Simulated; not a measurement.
**SiO2: the cell at several levels of theory**

An exercise on one series of results from a longer session: the logs are not shown, and one member is left open.

Program: an electronic-structure code. PAW datasets, plane waves, zero pressure. The values are computed, spin-unpolarised, and not measurements.

### The structure to begin with

Space group P3_221 (No. 154), trigonal; a = 4.916 Å, c = 5.408 Å in the conventional setting, 12.58 Å³ an atom. Around Si lie 4 O at 1.61 Å; around O lie 2 Si at 1.61 Å.

Structure file:

```cif
data_structure
_symmetry_space_group_name_H-M 'P3_221'
_symmetry_Int_Tables_number 154
_cell_length_a 4.9164
_cell_length_b 4.9164
_cell_length_c 5.4084
_cell_angle_alpha 90.000
_cell_angle_beta 90.000
_cell_angle_gamma 120.000
_cell_volume 113.21
loop_
_atom_site_label
_atom_site_type_symbol
_atom_site_symmetry_multiplicity
_atom_site_Wyckoff_symbol
_atom_site_fract_x
_atom_site_fract_y
_atom_site_fract_z
_atom_site_occupancy
Si1 Si 3 a 0.46973 0.00000 0.66667 1
O1 O 6 c 0.41354 0.26758 0.78558 1
```

Set-up of the first run:

Contents of input.yaml:

```yaml
crystal:
  lattice:
    - [4.91636, 0.0, 0.0]
    - [-2.45818, 4.2576926541, 0.0]
    - [0.0, 0.0, 5.4084]
  atoms:
    - { symbol: Si, position: [0.46973, 0.0, 0.6666666667] }
    - { symbol: Si, position: [0.0, 0.46973, 0.3333333333] }
    - { symbol: Si, position: [0.53027, 0.53027, 0.0] }
    - { symbol: O, position: [0.41354, 0.26758, 0.78558] }
    - { symbol: O, position: [0.73242, 0.14596, 0.4522466667] }
    - { symbol: O, position: [0.85404, 0.58646, 0.1189133333] }
    - { symbol: O, position: [0.26758, 0.41354, 0.21442] }
    - { symbol: O, position: [0.14596, 0.73242, 0.5477533333] }
    - { symbol: O, position: [0.58646, 0.85404, 0.8810866667] }
kpoints:
  mp_grid: { grid: [6, 6, 4] }
hamiltonian:
  xc: pbe
scf:
  occupations: { method: fermi_dirac, width: 0.02 }
relax:
  f_tol: 0.005
  cell: {}
```

Launch:

```console
$ dft run input.yaml --threads 4 --pin off --max-ram 7372MiB --backend cpu --events-out ev --progress --plain --runs-dir out
```

Among the steps run: Relaxation with PBE; Relaxation with r2SCAN; Relaxing with PBEsol; Relaxing with LDA.

One of the session's tables, all rows but one given; the rest of the session is left out.

| level | a (Å) | c (Å) | volume (Å³/atom) |
| --- | --- | --- | --- |
| PBE | ? | ? | ? |
| r2SCAN | 4.920 | 5.415 | 12.612 |
| PBEsol | 4.953 | 5.444 | 12.851 |
| LDA | 4.867 | 5.366 | 12.230 |

Estimate the missing values for PBE.

**Answer.** a (Å): 5.018; c (Å): 5.509; volume (Å³/atom): 13.350. In the column «a (Å)» it is the highest.

What this shows: From the start to the first minimum the volume moved by +6.1 %. The volume runs from LDA (least) to PBE (most), a spread of 9.2 %, or 3.0 % in length if all axes shared it alike.

Wall times with 9 atoms in the input: PBEsol relaxation, 13 s; PBE relaxation, 14 s; r2SCAN relaxation, 18 s; LDA relaxation, 18 s. They ran on 4 threads of Intel Xeon Platinum 8488C (Sapphire Rapids). Each time covers all that its run computed. The hosts were shared with other jobs. The program was a development build.
